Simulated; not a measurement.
## Convergence of Ni3Sn with the k-point mesh

Computed with DFT PBE, scalar-relativistic, plane waves, PAW.

```cif
data_structure
_symmetry_space_group_name_H-M 'P 1'
_symmetry_Int_Tables_number 1
_cell_length_a 4.1858
_cell_length_b 4.1677
_cell_length_c 4.2056
_cell_angle_alpha 61.164
_cell_angle_beta 60.191
_cell_angle_gamma 60.311
_cell_volume 52.52
loop_
_atom_site_label
_atom_site_type_symbol
_atom_site_fract_x
_atom_site_fract_y
_atom_site_fract_z
_atom_site_occupancy
Ni1 Ni 0.47972 0.50227 0.51332 1
Ni2 Ni 0.24355 0.25982 0.26249 1
Ni3 Ni 0.74119 0.77100 0.76148 1
Sn1 Sn 0.00272 0.99410 0.01533 1
```

The plane-wave cutoff is 420 eV. The occupation rule is Gaussian smearing, 0.1 eV and the spin treatment is unpolarised.

The atoms are held and the k-point mesh is swept. Energies are extrapolated to zero smearing and count from the reference run, 8×8×8. The cell was strained and its atoms displaced at random, so that forces don't vanish. The meshes are Γ-centred. Pressure is positive in compression.

Times are rough; the reference took 41 s on 1 thread of Intel(R) Xeon(R) Platinum 8375C CPU @ 2.90GHz (Ice Lake), with other jobs on the host, peak memory 0.7 GiB.

Question: Tried: 1×1×1, 2×2×2, 4×4×4, 6×6×6, 8×8×8. From which k-point mesh on does the energy per atom stay within 100, 10 and 1 meV of the reference?

Answer: 2×2×2 for 100 meV, 4×4×4 for 10 meV, none but the reference for 1 meV. The reference itself isn't shown to be converged. At 4×4×4, where the energy is within 10 meV, force components still miss by up to 0.021 eV/Å, where the largest force is 0.653 eV/Å.

```
 mesh  ΔE (meV/atom) P (GPa) largest change of a force component (eV/Å) irreducible points wall time (s)
1×1×1           2954    54.30                                       0.791                   1              1
2×2×2          -15.3    -1.97                                       0.084                   8            1.8
4×4×4          -6.99     0.08                                       0.021                  36            6.3
6×6×6           2.10     0.24                                       0.007                 112             15
8×8×8           0.00     0.17                                       0.000                 260             41
```